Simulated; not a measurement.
# EuCo2P2 (I4/mmm): a series of runs

Runs on EuCo2P2. Level: PBEsol. Tasks: single point.

All numbers are computed with an electronic-structure code; they aren't measurements. Logs are shortened: lines on timing, memory, paths and dates and some standing lists are left out, and cuts for length are marked.

**1. Starting point**

Symmetry: I4/mmm, No. 139, tetragonal system. The conventional cell has a = 3.782 Å, b = 3.782 Å, c = 10.870 Å, α = 90.00°, β = 90.00°, γ = 90.00°. Eu (site symmetry 4/mmm) is surrounded by 8 P at 3.12 Å and 8 Co at 3.31 Å. Around Co (site symmetry -4m2) lie 4 P at 2.19 Å. Around P (site symmetry 4mm) lie 4 Co at 2.19 Å.

The cell is a database's computed one.

**2. Single point, PBEsol, collinear spin, program default start**

The input, input.yaml:

```yaml
crystal:
  lattice:
    - [-1.8907567861, 1.8907567861, 5.4349555715]
    - [1.8907567861, -1.8907567861, 5.4349555715]
    - [1.8907567861, 1.8907567861, -5.4349555715]
  atoms:
    - { symbol: Eu, position: [0.0, 0.0, 0.0] }
    - { symbol: Co, position: [0.25, 0.75, 0.5] }
    - { symbol: Co, position: [0.75, 0.25, 0.5] }
    - { symbol: P, position: [0.35210118, 0.35210118, 0.0] }
    - { symbol: P, position: [0.64789882, 0.64789882, 0.0] }
hamiltonian:
  xc: pbesol
  pseudopotentials: { kind: paw }
magnetization:
  spin_polarized: true
  initial_magnetization: 0.0
  spin_locking: { lock_magnetization: hard }
kpoints:
  mp_grid: { grid: [8, 8, 8] }
scf:
  occupations: { method: fermi_dirac, width: 0.05 }
  lower_state_search: "off"
output:
  forces: true
  stress: true
  eigenvalues: true
```

Potentials or basis: built-in PAW.

On the command line:

```
> dft run input.yaml --threads 2 --pin off --max-ram 5632MiB --backend cpu --events-out ev --progress --plain --runs-dir out
```

What it wrote:

```text
Warning: output.stress: scf.convergence.dr2_threshold = 1e-7 eV (the SCF's general default) is looser than the 5e-10 eV advised for a printed stress (1e-10 eV for each atom of the cell: 5). What an SCF threshold leaves in a stress goes as its square root, and in the free energy as the threshold itself, and one threshold admits the most on a small cell: of the crystals measured, under no hybrid functional and no lock of the moments, on runs that ended without the residual-converged pass, on stresses that held no estimate of that error, the worst erred by over 100 MPa in a component at 1e-7 eV an atom and by under 5 at 1e-10. Set scf.convergence.dr2_threshold to 5e-10 eV or tighter. The threshold is an SCF's pass mark: one that does not reach it within its budget of iterations ends unconverged, or closes short of it on a stop that the run arms, and scf.convergence.dr2_threshold's page says what that costs each kind of run
Warning: RAYON_NUM_THREADS=2 ignored (pool sized by the plan → 2); use --threads N
basis.fft_grid_basis auto: the FFT boxes are laid along the combinations [[1, 0, 1], [0, 1, 1], [0, 0, 1]] of the cell's own vectors, 3.782, 3.782 and 6.057 Å long. The dense box has 27×27×45 points. Along the cell's own vectors, as sized, it would have 45×45×45, 2.78 times as many. Of the 16 symmetry operations that the crystal satisfies within crystal.symmetry.tolerance (time reversal apart; of a slab, those that keep its plane) the dense box along the cell's own vectors carries 16, and the one as laid loses 12 of those. basis.fft_grid_basis: typed keeps the cell's own vectors: state it where this run's energies or levels are differenced outside the engine with another run's, or held beside a run that keeps those vectors.
band count auto-derived: 38, from the close of a first SCF at 37 (N_el = 61.0; filled up to band 31; 37 by the electrons, moments and atoms)
Engine: dft, aarch64-unknown-linux-gnu
Pseudopotentials: kind: paw
Pseudopotential: Eu, paw, valence charge 17, recommended cutoff 420 eV (normal), Eu.paw
Pseudopotential: Co, paw, valence charge 17, recommended cutoff 420 eV (normal), Co.paw
Pseudopotential: P, paw, valence charge 5, recommended cutoff 420 eV (normal), P.paw
Functional definition: PBEsol
  exchange = pbesol_x
  correlation = pbesol_c
Crystal: 5 atoms, lattice volume = 77.719 Å³
Basis set: ecut = 420 eV, 1503 PW (Γ), FFT grids on a1+a3, a2+a3, a3, exchange–correlation on 54×54×90 points (8 copies of the dense FFT grid, shifted against one another)
Bands: 37, of which v1, the nominal top of the filled ones, is band 31 counted from 1 (30 counted from 0)
Symmetry: 16 space group operations
Space group: I4/mmm (ITA 139), of the structure as read, at distance tolerance 4.3e-5 Å
k-points: 59 of 512
Non-local potential: Eu, projectors of the file, l = 0: 3, l = 1: 2, l = 2: 2, l = 3: 3
Non-local potential: Co, projectors of the file, l = 0: 3, l = 1: 2, l = 2: 3, l = 3: 1
Non-local potential: P, projectors of the file, l = 0: 2, l = 1: 2, l = 2: 2
PAW form: soft (Blöchl's): semilocal exchange-correlation on the pseudo side does not see the compensation charge
PAW frozen core: Eu, regenerated for the run's functional, and the local potential with it (the file was generated under x = pbe(κ = 0.804, μ = 0.2195149727645171), c = pbe(β = 0.06672455060314922))
PAW frozen core: Co, regenerated for the run's functional, and the local potential with it (the file was generated under x = pbe(κ = 0.804, μ = 0.2195149727645171), c = pbe(β = 0.06672455060314922))
PAW frozen core: P, regenerated for the run's functional, and the local potential with it (the file was generated under x = pbe(κ = 0.804, μ = 0.2195149727645171), c = pbe(β = 0.06672455060314922))
PAW one-centre angular grid: Eu, 590 points (default); XC on 64 Gauss nodes
PAW one-centre angular grid: Co, 590 points (default); XC on 64 Gauss nodes
[... 92 lines left out ...]
Spin contamination: 0.0000 ħ² per cell (⟨S²⟩ above its minimum at these occupations)
Per-site moments (μB) at R_I (Å): [(0.0, 1.2870033995793935), (0.0, 0.9043713751704145), (0.0, 0.9043713751704145), (0.0, 0.9043713751704145), (0.0, 0.9043713751704145)]
Free energy (F): -20328.853632 eV
Harris-Foulkes:  -20328.853632 eV  (|F-HF|=1.37e-8)
Internal energy: -20328.503382 eV  (E = F + TS)
E sigma→0 (E₀):  -20328.678507 eV
Entropy (-TS):   -0.350250 eV (-70.050 meV/atom)
Fermi energy:    14.367278 (↑ 14.367278, ↓ 14.367278) eV
--- Per-component energies (eV) ---
  E_band       = -526.011011
  E_kinetic    = 1424.592260
  E_local      = -9828.103771  (includes V_loc(G=0)·N_el)
  E_nonlocal   = 1430.873495
  E_hartree    = 4193.300117
  E_xc         = -623.827430
  E_vxc        = -746.278247  (∫ρ·V_xc dr)
  E_paw        = -10345.164948  (= ΣΔE_a)
  E_vpaw       = -1193.703972  (= ΣTr[D̂ρ^β])
  E_aug_tail   = 0.000129  (compensation charges beyond the density's cutoff)
  E_ewald      = -6581.229095
  E_core_change = 1.055862  (= ΣΔE_core)
  E_smearing   = -0.350250  (= −TS)
  E_closure    = 0.000000  (closes the sum)
  Σ components = -20328.853632   (vs F -20328.853632, Δ=0.00e0)
--- Forces (eV/Å), atoms counted from 1 ---
  atom   1  Eu    -0.00000000    -0.00000000    -0.00000000
  atom   2  Co     0.00000000     0.00000000    -0.00000000
  atom   3  Co     0.00000000     0.00000000     0.00000000
  atom   4  P      0.00000000     0.00000000     0.78976260
  atom   5  P      0.00000000     0.00000000    -0.78976260
  max |Σ_I F_I| component: 1.11e-16 eV/Å
--- Stress (GPa, compression-positive) ---
      -10.146391       0.000000      -0.000000
        0.000000     -10.146391       0.000000
       -0.000000       0.000000      -7.193309
  P = ⅓ Tr σ = -9.1620 GPa (-91.620 kbar)
--- Band table (eV; the first three rows and the last of 118) ---
  k-point 0 ↑: bands = ["-80.4680", "-80.4531", "-44.0059", "-44.0059", "-43.9259", "-43.9259", "-43.8242", "-43.8070", "-26.3605", "-5.3264", "-5.1089", "-5.1089", "1.2939", "3.8900", "8.0989", "10.0071", "10.0960", "10.0960", "10.7205", "10.7205", "10.9114", "12.6561", "12.8645", "13.2037", "13.4312", "13.4312", "14.0496", "14.2748", "14.2804", "14.2804", "14.3288", "14.3539", "14.3904", "14.4342", "14.4342", "16.7130", "16.7130", "17.7391"]
  k-point 1 ↑: bands = ["-80.4670", "-80.4542", "-44.0074", "-43.9931", "-43.9391", "-43.9247", "-43.8229", "-43.8082", "-26.3551", "-5.3069", "-5.1758", "-5.1565", "1.5845", "3.8423", "8.3963", "9.6827", "10.1134", "10.1365", "10.1668", "10.8065", "11.0721", "12.6078", "12.8738", "13.0255", "13.1764", "13.1939", "14.2120", "14.2271", "14.2647", "14.3121", "14.3555", "14.3603", "14.4026", "14.4267", "14.4336", "15.6112", "17.1928", "17.4802"]
  k-point 2 ↑: bands = ["-80.4643", "-80.4568", "-44.0109", "-43.9710", "-43.9621", "-43.9220", "-43.8198", "-43.8112", "-26.3423", "-5.3068", "-5.2695", "-5.2630", "2.2979", "3.7833", "8.4353", "8.9874", "9.6092", "10.3517", "10.5230", "10.7998", "11.2947", "12.3659", "12.6122", "12.7303", "12.7427", "12.9578", "14.0469", "14.2840", "14.3173", "14.3246", "14.3698", "14.3755", "14.3898", "14.4290", "14.4527", "14.8720", "16.5685", "17.9058"]
  k-point 58 ↓: bands = ["-80.4680", "-80.4530", "-44.0059", "-44.0059", "-43.9259", "-43.9259", "-43.8242", "-43.8069", "-26.3603", "-5.3661", "-5.1086", "-5.1086", "1.9052", "3.0467", "8.5473", "9.9762", "9.9762", "10.1196", "10.7858", "10.7858", "10.9170", "12.2215", "13.2311", "13.5442", "13.5847", "13.5847", "14.0496", "14.1493", "14.2260", "14.3380", "14.3380", "14.3684", "14.5916", "14.5916", "15.0087", "15.1869", "16.5958", "16.5958"]
```

Wall time 21 s (2 threads of Arm Neoverse V1, shared host); peak memory 0.53 GiB.

Results:

```
Free energy     : -20328.8536 eV
Pressure        : -9.2 GPa
Largest force   : 0.790 eV/Å
Net moment      : 0.00 μB per cell
Absolute moment : 0.00 μB per cell
```

Forces on the atoms (eV/Å):
```
Eu   0.000  0.000  0.000
Co   0.000  0.000  0.000
Co   0.000  0.000  0.000
P    0.000  0.000  0.790
P    0.000  0.000 -0.790
```

Caveat: spin-orbit coupling is left out, which moves the levels of the heavy elements; the total moment is fixed, so each spin has its own Fermi level; without U or exact exchange the f levels are misplaced, which can close gaps and shift moments and volumes; the PAW data sets come from PBE, with cores solved anew for the run's functional, which leaves a small shift of forces and pressure; the thresholds are loose for stress. The state reached can hang on the start; a lower one may exist.

**3. Single point, PBEsol, collinear spin, ferromagnetic start**

Changes to input.yaml since step 2:

```diff
@@ -6,5 +6,5 @@
   atoms:
-    - { symbol: Eu, position: [0.0, 0.0, 0.0] }
-    - { symbol: Co, position: [0.25, 0.75, 0.5] }
-    - { symbol: Co, position: [0.75, 0.25, 0.5] }
+    - { symbol: Eu, position: [0.0, 0.0, 0.0], spin: 1.7818181818 }
+    - { symbol: Co, position: [0.25, 0.75, 0.5], spin: 0.5090909091 }
+    - { symbol: Co, position: [0.75, 0.25, 0.5], spin: 0.5090909091 }
     - { symbol: P, position: [0.35210118, 0.35210118, 0.0] }
@@ -16,3 +16,3 @@
   spin_polarized: true
-  initial_magnetization: 0.0
+  initial_magnetization: 2.8
   spin_locking: { lock_magnetization: hard }
@@ -27 +27,5 @@
   eigenvalues: true
+  write_density: true
+  write_potential: true
+  elf: true
+  volumetric_format: npy
```

Potentials or basis: built-in PAW.

On the command line:

```
> dft run input.yaml --threads 2 --pin off --max-ram 5632MiB --backend cpu --events-out ev --progress --plain --runs-dir out
```

What it wrote:

```text
Warning: output.stress: scf.convergence.dr2_threshold = 1e-7 eV (the SCF's general default) is looser than the 5e-10 eV advised for a printed stress (1e-10 eV for each atom of the cell: 5). What an SCF threshold leaves in a stress goes as its square root, and in the free energy as the threshold itself, and one threshold admits the most on a small cell: of the crystals measured, under no hybrid functional and no lock of the moments, on runs that ended without the residual-converged pass, on stresses that held no estimate of that error, the worst erred by over 100 MPa in a component at 1e-7 eV an atom and by under 5 at 1e-10. Set scf.convergence.dr2_threshold to 5e-10 eV or tighter. The threshold is an SCF's pass mark: one that does not reach it within its budget of iterations ends unconverged, or closes short of it on a stop that the run arms, and scf.convergence.dr2_threshold's page says what that costs each kind of run
Warning: RAYON_NUM_THREADS=2 ignored (pool sized by the plan → 2); use --threads N
Engine: dft, aarch64-unknown-linux-gnu
Pseudopotentials: kind: paw
Pseudopotential: Eu, paw, valence charge 17, recommended cutoff 420 eV (normal), Eu.paw
Pseudopotential: Co, paw, valence charge 17, recommended cutoff 420 eV (normal), Co.paw
[... 91 lines left out ...]
  atom   1  Eu    -0.00000000     0.00000000     0.00000000
  atom   2  Co     0.00000000    -0.00000000     0.00000000
  atom   3  Co    -0.00000000     0.00000000    -0.00000000
  atom   4  P     -0.00000000    -0.00000000     1.03997613
  atom   5  P      0.00000000    -0.00000000    -1.03997613
  max |Σ_I F_I| component: 2.22e-16 eV/Å
--- Stress (GPa, compression-positive) ---
        1.534045      -0.000000       0.000000
       -0.000000       1.534045      -0.000000
        0.000000      -0.000000      -3.127245
  P = ⅓ Tr σ = -0.0197 GPa (-0.197 kbar)
--- Band table (eV; the first three rows and the last of 118) ---
  k-point 0 ↑: bands = ["-79.8588", "-79.8435", "-43.3872", "-43.3872", "-43.3051", "-43.3051", "-43.2898", "-43.2719", "-27.1625", "-5.8921", "-5.6717", "-5.6717", "1.4498", "4.0876", "8.3580", "10.2410", "10.3625", "10.3625", "10.8855", "10.8855", "11.4653", "12.8246", "13.2703", "13.3014", "13.3130", "13.3250", "13.3250", "13.4189", "13.4189", "13.5888", "13.7068", "13.8102", "13.8102", "14.3268", "14.8182", "17.0301", "17.0301", "17.7552", "18.4915"]
  k-point 1 ↑: bands = ["-79.8577", "-79.8447", "-43.3888", "-43.3741", "-43.3188", "-43.3040", "-43.2884", "-43.2732", "-27.1577", "-5.8752", "-5.7302", "-5.7151", "1.7381", "4.0417", "8.6546", "9.9367", "10.2653", "10.3671", "10.4222", "10.9757", "11.6046", "12.8792", "13.1138", "13.2756", "13.3134", "13.3284", "13.3409", "13.3744", "13.5001", "13.5160", "13.5769", "13.6084", "13.7333", "14.3601", "14.9140", "15.8295", "17.4268", "17.7458", "18.0063"]
  k-point 2 ↑: bands = ["-79.8550", "-79.8474", "-43.3924", "-43.3515", "-43.3422", "-43.3011", "-43.2852", "-43.2763", "-27.1461", "-5.8478", "-5.8371", "-5.8183", "2.4591", "3.9850", "8.6602", "9.1378", "9.8640", "10.5798", "10.6911", "11.0352", "11.7676", "12.7738", "12.8755", "13.0335", "13.0756", "13.3330", "13.3419", "13.3541", "13.3822", "13.4090", "13.4243", "13.5238", "13.6457", "14.3178", "14.9877", "15.1366", "16.8446", "17.9381", "18.1005"]
  k-point 58 ↓: bands = ["-81.4736", "-81.4591", "-44.9680", "-44.9680", "-44.8909", "-44.8909", "-44.8513", "-44.8350", "-24.3370", "-3.9618", "-3.6275", "-3.6275", "1.9217", "2.9674", "8.3084", "9.5108", "9.5108", "9.6982", "10.1228", "10.5402", "10.5402", "11.5938", "12.5064", "13.0044", "13.0044", "13.0106", "13.5013", "14.0858", "14.9818", "16.2287", "16.2287", "17.1446", "17.2983", "17.5880", "17.5880", "17.8255", "18.0251", "18.0251", "18.0255"]
```

v_z.tsv:

```text
# z_ang	v_es[eV]	v_tot_up[eV]	v_tot_dn[eV]
# format = dft-planar-average/11
# xc	pbesol
# density_cutoff_ev	1680
# datasets	Eu=:simpson_from_first_knot:soft:shift=-1057464	Co=:simpson_from_first_knot:soft:shift=-648408	P=:simpson_from_first_knot:soft:shift=-560312
# lattice	-1.890756786	1.890756786	5.434955571
# lattice	1.890756786	-1.890756786	5.434955571
# lattice	1.890756786	1.890756786	-5.434955571
# sites	5
# site	63	0.000000000	0.000000000	0.000000000
# site	27	1.890756786	-0.000000000	2.717477786
# site	27	-0.000000000	1.890756786	2.717477786
# site	15	0.000000000	0.000000000	3.827308540
# site	15	0.000000000	0.000000000	7.042602603
0.000000	1.494428e0	-1.084142e1	-1.082035e1
0.134603	1.569623e0	-1.075362e1	-1.073505e1
0.269205	1.794091e0	-1.049051e1	-1.047964e1
0.403808	2.163557e0	-1.005517e1	-1.005770e1
0.538410	2.668695e0	-9.458285e0	-9.480072e0
0.673013	3.290055e0	-8.725103e0	-8.771273e0
[... 37 lines left out ...]
5.787912	1.794091e0	-1.049051e1	-1.047964e1
5.922514	1.569623e0	-1.075362e1	-1.073505e1
```

It took 44 s on 2 threads of Arm Neoverse V1, shared host; peak memory 0.62 GiB.

What came out:

```yaml
Free_energy: -20334.4631 eV
Pressure: 0.0 GPa
Largest_force: 1.040 eV/Å
Net_moment: 2.80 μB per cell
Absolute_moment: 9.92 μB per cell
Site_moments: Eu +6.33; Co -1.36; P -0.14 μB
```

Forces in eV/Å, atoms in the order of the input:
```
Eu   0.000  0.000  0.000
Co   0.000  0.000  0.000
Co   0.000  0.000  0.000
P    0.000  0.000  1.040
P    0.000  0.000 -1.040
```

Caveat: spin-orbit coupling is left out, which moves the levels of the heavy elements; the total moment is fixed, so each spin has its own Fermi level; without U or exact exchange the f levels are misplaced, which can close gaps and shift moments and volumes; the PAW data sets come from PBE, with cores solved anew for the run's functional, which leaves a small shift of forces and pressure; forces of over 1 eV/Å show positions far from the minimum, so gaps and moduli don't describe the material at rest; the starting moments weren't kept; the thresholds are loose for stress. The state reached can hang on the start; a lower one may exist.

**4. Single point, PBEsol, collinear spin, ferromagnetic start**

The input, input.yaml:

```yaml
crystal:
  lattice:
    - [-1.8907567861, 1.8907567861, 5.4349555715]
    - [1.8907567861, -1.8907567861, 5.4349555715]
    - [1.8907567861, 1.8907567861, -5.4349555715]
  atoms:
    - { symbol: Eu, position: [0.0, 0.0, 0.0], spin: 3.5 }
    - { symbol: Co, position: [0.25, 0.75, 0.5], spin: 1.0 }
    - { symbol: Co, position: [0.75, 0.25, 0.5], spin: 1.0 }
    - { symbol: P, position: [0.35210118, 0.35210118, 0.0] }
    - { symbol: P, position: [0.64789882, 0.64789882, 0.0] }
hamiltonian:
  xc: pbesol
  pseudopotentials: { kind: paw }
magnetization:
  spin_polarized: true
  initial_magnetization: 5.5
  spin_locking: { lock_magnetization: hard }
kpoints:
  mp_grid: { grid: [8, 8, 8] }
scf:
  occupations: { method: fermi_dirac, width: 0.05 }
  lower_state_search: "off"
output:
  forces: true
  stress: true
  eigenvalues: true
```

On the command line:

```
> dft run input.yaml --threads 2 --pin off --max-ram 5632MiB --backend cpu --events-out ev --progress --plain --runs-dir out
```

Run time: 32 s. Hardware: 2 threads of Arm Neoverse V1, shared host; peak memory 0.56 GiB.

Results (log left out):

```yaml
Free_energy: -20335.4699 eV
Pressure: -4.2 GPa
Largest_force: 0.354 eV/Å
Net_moment: 5.50 μB per cell
Absolute_moment: 8.08 μB per cell
Site_moments: Eu +6.61; Co -0.57; P -0.04 μB
```

Forces on the atoms (eV/Å):
```
Eu   0.000  0.000  0.000
Co   0.000  0.000  0.000
Co   0.000  0.000  0.000
P    0.000  0.000  0.354
P    0.000  0.000 -0.354
```

Stress tensor (GPa, compression positive):
```
-4.26  0.00  0.00
 0.00 -4.26  0.00
 0.00  0.00 -4.05
```

Caveat: spin-orbit coupling is left out, which moves the levels of the heavy elements; the total moment is fixed, so each spin has its own Fermi level; without U or exact exchange the f levels are misplaced, which can close gaps and shift moments and volumes; the PAW data sets come from PBE, with cores solved anew for the run's functional, which leaves a small shift of forces and pressure; the thresholds are loose for stress.

**5. Summary**

```csv
spin,fixed moment (μB),pressure (GPa),moment (μB),largest force (eV/Å)
"collinear, program default start",0.0,-9.2,0.00,0.79
"collinear, ferromagnetic start",2.8,0.0,2.80,1.04
"collinear, ferromagnetic start",5.5,-4.2,5.50,0.35
```

Alike in all rows: task single point; level PBEsol; potentials or basis built-in PAW; cell as given; k mesh 8 × 8 × 8; cutoff (eV) 420; smearing fermi-dirac 0.05 eV.

Caveats: spin-orbit coupling is left out, which moves the levels of the heavy elements; the total moment is fixed, so each spin has its own Fermi level; without U or exact exchange the f levels are misplaced, which can close gaps and shift moments and volumes; the PAW data sets come from PBE, with cores solved anew for the run's functional, which leaves a small shift of forces and pressure; the thresholds are loose for stress; forces of over 1 eV/Å show positions far from the minimum, so gaps and moduli don't describe the material at rest (some runs); the starting moments weren't kept (some runs).

Total energies depend on the potentials used, so only differences within one code and one set of settings carry meaning.
